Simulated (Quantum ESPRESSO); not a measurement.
GaP: dielectric tensor and Born charges under several settings

```
CELL_PARAMETERS angstrom
3.84172 0.00000 0.00000
-1.92086 3.32703 0.00000
0.00000 0.00000 6.33293
ATOMIC_POSITIONS crystal
Ga 0.33333 0.66667 0.00005
Ga 0.66667 0.33333 0.50005
P 0.33333 0.66667 0.37395
P 0.66667 0.33333 0.87395
```

Measurements of this composition are mostly on another form, of space group No. 216.

All runs used Quantum ESPRESSO 7.5; k mesh 6 × 6 × 2, shifted; given cell; no spin polarisation; cutoff 762 eV; occupations smeared at first, fixed for the response.

| level | potentials | pressure (GPa) | sum of the Born charges (e) |
| --- | --- | --- | --- |
| LDA | GBRV 1.5 LDA | -2.6 | -0.58 |
| PBEsol | GBRV 1.5 PBEsol | ? | ? |
| WC | GBRV 1.5 PBE | -0.3 | -0.57 |
| BLYP | GBRV 1.5 PBE | 6.5 | -0.49 |

Task: What stands in the row left open?

Result: Pressure -0.5 GPa; sum of the Born charges -0.56 e.

Caveats: all runs use coarse meshes; the potentials were made for another functional, which shifts forces and pressure (some runs); the cell is more than 3 GPa from zero pressure, which shifts response properties (some runs).

For the row left open. Caveat: the k mesh is coarse (spacing up to 0.50 Å⁻¹), so the values aren't converged; the mesh is thin for the dielectric tensor, Born charges and intensities, which usually come out too large; the Born charges break their sum rule by 0.56 e, a sign of too thin a mesh.

Cost: 4 timed runs behind this (inputs of 4 atoms) took 16 to 20 min of wall time each, on one thread of Intel Xeon at 2.5 GHz (Skylake/Cascade Lake). The hosts were shared, so the times are rough.
